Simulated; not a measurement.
**ZrO₂: from supercell energies to defect levels (N interstitial)**

All numbers below come from DFT PBE, scalar-relativistic, plane waves, PAW. Settings: 420 eV cutoff, 2×2×2 k-mesh, shifted by half a step, Gaussian smearing of 0.01 eV, collinear spin in charge 0, -2 alone.

Host crystal, relaxed:

```cif
data_structure
_symmetry_space_group_name_H-M 'P 1'
_symmetry_Int_Tables_number 1
_cell_length_a 5.3238
_cell_length_b 5.0981
_cell_length_c 5.1280
_cell_angle_alpha 90.000
_cell_angle_beta 90.000
_cell_angle_gamma 90.000
_cell_volume 139.18
loop_
_atom_site_label
_atom_site_type_symbol
_atom_site_fract_x
_atom_site_fract_y
_atom_site_fract_z
_atom_site_occupancy
Zr1 Zr 0.03060 0.73424 0.74990 1
Zr2 Zr 0.53060 0.26576 0.74990 1
Zr3 Zr 0.96940 0.26576 0.24990 1
Zr4 Zr 0.46940 0.73424 0.24990 1
O1 O 0.22600 0.46540 0.50149 1
O2 O 0.36446 0.93496 0.60461 1
O3 O 0.86446 0.06504 0.60461 1
O4 O 0.72600 0.53460 0.50149 1
O5 O 0.13554 0.93496 0.10461 1
O6 O 0.77400 0.53460 0.00149 1
O7 O 0.63554 0.06504 0.10461 1
O8 O 0.27400 0.46540 0.00149 1
```

The N interstitial was set at (0.167, 0.208, 0.750) of the host cell, in a supercell of 24 sites (278 Å³), relaxed at fixed cell in each charge q, from a start with the atoms near it displaced at random. In charges 0, -2, -1 some atom moved by up to 2.0 Å, so the relaxed defect can differ in kind from the start: near the site, 1 O at 1.85 Å, 1 O at 1.90 Å, 1 O at 1.92 Å, 1 O at 1.93 Å, 1 Zr at 1.96 Å became 1 O at 1.35 Å (charge 0); 1 O at 1.47 Å (charge -2); 1 O at 1.45 Å (charge -1). The host's Kohn–Sham gap is 3.85 eV and its static dielectric constant 29.0 (mean). For each charge: the supercell's free energy over the neutral one with q electrons exchanged at the valence band top, F(q) − F(0) + qE_v; the image-charge term; and the term that aligns the potential far from the defect with the host's.

| q | F(q) − F(0) + qE_v (eV) | image charge (eV) | alignment (eV) |
| --- | --- | --- | --- |
| 0 | 0.000 | 0.000 | 0.000 |
| -1 | 1.768 | 0.111 | -0.368 |
| -2 | 5.879 | 0.443 | -0.835 |

Add the terms and find the levels between neighbouring charges, ε(q/q′) = [A(q′) − A(q)]/(q − q′), with and without the two corrections.

A(q): 0.000 eV for 0, 1.511 eV for -1, 5.486 eV for -2.
```csv
level,corrected (eV over E_v),uncorrected (eV)
(0/-1),1.51,1.77
(-1/-2),3.97,4.11
```

As a check, a point charge in a simple cubic cell of this volume has q²αe²/(2εL) = 0.108 q² eV (e² = 14.40 eV Å, α = 2.837, L = 6.53 Å); the shape of the real cell and the anisotropy of ε can change it somewhat. The term grows as q², so it pushes donor levels down and acceptor levels up. The program doubts the alignment for q = -1, so levels beside it are uncertain by about that term.

Which of these charges is lowest with the Fermi level at the valence band top, at mid-gap and at the conduction band bottom?

The line A(q) + qE_F that lies lowest gives the charge: 0 at E_F = 0.00 eV, -1 at E_F = 1.93 eV, -1 at E_F = 3.85 eV. (-1/-2) falls outside this Kohn–Sham gap, so the change of charge isn't reached within it; the real gap is usually wider and may hold a localised level, while a level that comes from a carrier in the host's bands only marks the band edge and moves with it. Without the alignment that the program doubts, the level (-1/-2) would lie at 3.61 eV, inside the gap, so these runs don't decide whether the defect changes charge there. Charges beyond those computed could lie lower near the band edges.

The neutral defect forms at 4.67 eV with atoms taken from and returned to the elements. What are the formation energies at those three Fermi levels, and what share of sites would hold the defect at 1200 K with E_F at mid-gap, if the host still stood at that temperature?

E_f = E_f(0) + A(q) + qE_F = 4.67, 4.25, 2.33 eV. In the dilute limit the share is exp(−E_f/k_BT) = exp(−4.255/0.1034) = 1.3×10⁻¹⁸, leaving out degeneracy and vibrational entropy. This is the N-rich limit; a poorer supply of N, or a competing compound of it, raises E_f. The small cell and the narrow Kohn–Sham gap leave errors of tenths of an eV or more, which change the share by orders of magnitude.

This form isn't the usual stable structure of the compound.

Timing: 7 of the runs behind this (inputs of 2 to 25 atoms) took 3 s to 5.3 min of wall time each (median 39 s), on 1 to 4 threads of Arm Neoverse V2 (where recorded). Among them: PBE single point (24 atoms), 3 s on 4 threads; PBE relaxation (3 runs, 25 atoms), 50 s to 5.3 min each on 4 threads. Launch command of the longest: `dft run input.yaml --threads 4 --pin off --max-ram 10240MiB --backend cpu --events-out ev --progress --plain --runs-dir out`. Each time covers all that its run computed. Some machines were shared with other jobs. The program was a development build.
